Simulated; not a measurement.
Tl:

```
CELL_PARAMETERS angstrom
3.45600 0.00000 0.00000
-1.72800 2.99298 0.00000
0.00000 0.00000 5.52500
ATOMIC_POSITIONS crystal
Tl 0.66667 0.33333 0.75000
Tl 0.33333 0.66667 0.25000
```

Program: an electronic-structure code. Alike in all runs: task band structure; potentials or basis all-electron LAPW, scalar-relativistic; no spin polarisation; cell as given; k mesh 9 × 9 × 5; cutoff (eV) 167; smearing fermi-dirac 0.05 eV; basis error allowed 0.001 eV/atom.

Problem. Order these runs on this cell by their pressure, lowest first.
A. level PBEsol
B. level r2SCAN
C. level LDA

Solution. C (-1.6 GPa), A (0.2 GPa), B (2.1 GPa).

Runs at the PBE level aren't shown here.

Run times: 3 timed runs behind this (inputs of 2 atoms) needed 16 to 20 s of wall time each, on one thread of Arm Neoverse V2. The hosts were shared, so the times are rough. The program was a development build.
